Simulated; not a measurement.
Crystal: SnS2 (Berndtite-2T).

```
Sn S
1.0
     3.63900    0.00000    0.00000
    -1.81950    3.15147    0.00000
     0.00000    0.00000    5.86800
Sn S
1 2
Direct
  0.00000 0.00000 0.00000
  0.66667 0.33333 0.75000
  0.33333 0.66667 0.25000
```

```yaml
Program: an electronic-structure code
Task: relaxation of cell and atoms
Functional: RPBE
Dispersion: D4
Potentials_or_basis: built-in PAW
Cutoff: "420 eV (not typed: the program's choice for these potentials)"
k_mesh: 8 × 8 × 5
Occupations: fermi-dirac, width 0.05 eV
Spin: no spin polarisation
```

At the start: volume 22.43 Å³/atom.

**Question.** Where does the relaxation end?

**Answer.** It ends after 6 steps and the volume is 21.71 Å³/atom (-3.2 %); space group P-3m1 (No. 164, to 0.05 Å).

The path:
```csv
step,energy change (eV),largest force (eV/Å),volume (Å³)
1,0.0000,0.2713,67.30
2,-0.0116,0.0170,66.57
3,-0.0158,0.0379,65.41
4,-0.0165,0.0170,65.04
5,-0.0165,0.0006,65.13
6,-0.0159,0.0008,65.13
```

Final structure:
```xyz
3
Lattice="3.6533 0.0000 0.0000 -1.8267 3.1639 0.0000 0.0000 0.0000 5.6348" Properties=species:S:1:pos:R:3 pbc="T T T"
Sn    0.0000    0.0000    0.0000
S     1.8267    1.0546    4.1554
S     0.0000    2.1093    1.4793
```

Caveat: the plane-wave basis is chosen anew once the cell has moved, so the energies of steps on either side of that aren't comparable; the PAW data sets come from PBE, with cores solved anew for the run's functional, which leaves a small shift of forces and pressure.

Cost: a run of the RPBE+D4 cell relaxation behind this (3 atoms in its input) took 7 s (wall time) on 2 threads of Intel Xeon 6975P-C (Granite Rapids). Command: `dft run input.yaml --threads 2 --pin off --max-ram 5120MiB --backend cpu --events-out ev --progress --plain --runs-dir out`. The host was shared, and the program was a development build.
